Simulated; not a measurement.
## TiZn under changes of volume

One of the cells (15.240 Å³/atom); the others are scaled copies at fixed shape and fractional positions:

```
Zn Ti
1.0
     3.12375    0.00000    0.00000
     0.00000    3.12375    0.00000
     0.00000    0.00000    3.12375
Zn Ti
1 1
Cartesian
  0.0000 0.0000 0.0000
  1.5619 1.5619 1.5619
```

The cell comes from a database or a generator and needn't be the stable form of this composition.

- Program: an electronic-structure code
- Functional: PBE
- Potentials or basis: built-in PAW
- Cutoff: 420 eV (not typed: the program's choice for these potentials)
- k mesh: 9 × 9 × 9
- Occupations: fermi-dirac, width 0.05 eV
- Spin: no spin polarisation

```tsv
volume (Å³/atom)	energy over the lowest point (meV/atom)	pressure (GPa)
14.326	?	?
14.631	21.54	8.0
14.936	9.25	5.1
15.240	2.25	2.4
15.545	0.00	0.1
15.850	2.02	-2.1
16.155	7.90	-4.0
```

Question: What does the run at 14.326 Å³/atom give?

Answer: Energy over the lowest point 39.73 meV/atom; pressure 11.3 GPa.

Worked out: A Birch-Murnaghan fit of order 3 (a polynomial in V^(-2/3)) to the other rows has its minimum at 15.55 Å³/atom with B0 = V·E''(V) = 114 GPa and B' = 4.4. It gives 39.72 meV/atom at 14.326 Å³/atom, against the run's 39.73, and -dE/dV = 11.2 GPa, against 11.3.

Energies are extrapolated to zero smearing.

Run times: 7 timed runs behind this (PBE single point; inputs of 2 atoms) took 0.9 to 3 s of wall time each (median 1.2 s), on 2 threads of Intel Xeon at 2.7 GHz. Launch command: `dft run input.yaml --threads 2 --pin off --max-ram 5120MiB --backend cpu --events-out ev --progress --plain --runs-dir out`. The hosts were shared with other jobs. The program was a development build.
